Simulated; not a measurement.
Write the native input for the program that does the following.

```yaml
Task: band structure
Functional: r2SCAN
Potentials_or_basis: all-electron LAPW, scalar-relativistic
Cutoff: 259 eV (chosen from the basis error)
Basis_error_allowed: 0.002 eV/atom
k_mesh: 11 × 11 × 11
Occupations: fermi-dirac, width 0.05 eV
Spin: collinear spin, ferromagnetic start
Starting_moments: "[0.0, 0.0, 0.0, 4.0] μB"
```

MnPd3:

```
Pd Mn
1.0
     1.42309    0.82162    8.77331
    -1.42309    0.82162    8.77331
     0.00000   -1.64324    8.77331
Pd Mn
3 1
Direct
  0.74482 0.74482 0.74482
  0.50000 0.50000 0.50000
  0.25518 0.25518 0.25518
  0.00000 0.00000 0.00000
```

The cell comes from a database or a generator and needn't be the stable form of this composition.

These files were run (other wordings do the same):

input.yaml

```yaml
crystal:
  lattice:
    - [1.423088878, 0.8216207468, 8.7733108407]
    - [-1.423088878, 0.8216207468, 8.7733108407]
    - [0.0, -1.6432414936, 8.7733108407]
  atoms:
    - { symbol: Pd, position: [0.744823, 0.744823, 0.744823] }
    - { symbol: Pd, position: [0.5, 0.5, 0.5] }
    - { symbol: Pd, position: [0.255177, 0.255177, 0.255177] }
    - { symbol: Mn, position: [0.0, 0.0, 0.0], spin: 4.0 }
kpoints:
  mp_grid: { grid: [11, 11, 11] }
  band_path:
    path: [[0.0, 0.0, 0.0], [0.5, 0.0, 0.0], [0.5, 0.172513551, -0.172513551]]
    npoints: 12
scf:
  occupations: { method: fermi_dirac, width: 0.05 }
hamiltonian:
  xc: r2scan
  pseudopotentials: { kind: all_electron, lapw: { basis_error: 0.002 } }
magnetization:
  spin_polarized: true
output:
  forces: true
  stress: true
  eigenvalues: true
```

Potentials or basis: all-electron LAPW, scalar-relativistic.

Command:

```sh
$ dft run input.yaml --threads 4 --pin off --max-ram 12288MiB --backend cpu --events-out ev --progress --plain --runs-dir out
```

Results of the run:

The pressure is -3.1 GPa, the largest force is 0.126 eV/Å and the band gap along the path is none (metal or under the smearing width). The net moment is 4.91 μB per cell. The absolute moment is 5.14 μB per cell and the site moments are Pd +0.29, +0.18; Mn +4.11 μB.

Wall time 2.5 min on 4 threads of Arm Neoverse V2, with other jobs on the host, peak memory 2.3 GiB.
